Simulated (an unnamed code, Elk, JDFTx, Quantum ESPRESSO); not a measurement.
**AgCl: programs and potentials compared**

```xyz
2
Lattice="0.0000 2.7350 2.7350 2.7350 0.0000 2.7350 2.7350 2.7350 0.0000" Properties=species:S:1:pos:R:3 pbc="T T T"
Ag    0.0000    0.0000    0.0000
Cl    2.7350    2.7350    2.7350
```

Alike in all runs: task equation of state; functional PBEsol; k mesh 8 × 8 × 8; occupations fermi-dirac, width 0.05 eV; no spin polarisation; no spin-orbit coupling.

```tsv
program and potentials	plane-wave cutoff (eV)	notes	equilibrium volume (Å³/atom)	bulk modulus (GPa)
JDFTx, PseudoDojo-SR-PBEsol-0.4.1-standard with smoothed tails	1116	-	20.21	56.6
unnamed code, all-electron LAPW, scalar-relativistic	-	-	20.21	56.6
Elk, all-electron APW+lo, large basis	-	-	20.21	56.6
Quantum ESPRESSO, PseudoDojo 0.4.1 SR PBEsol standard	1116	-	20.21	56.7
```

All agree on the equilibrium volume. The bulk modulus spans 56.6 (unnamed code, all-electron LAPW, scalar-relativistic) to 56.7 GPa (Quantum ESPRESSO, PseudoDojo 0.4.1 SR PBEsol standard), with all-electron results at 56.6.

The functional is the same throughout but for its coding, so the spread measures potentials, basis and numerics; runs on potential files found faulty are left out.

The unnamed code was a development build. Quantum ESPRESSO was version 7.5.
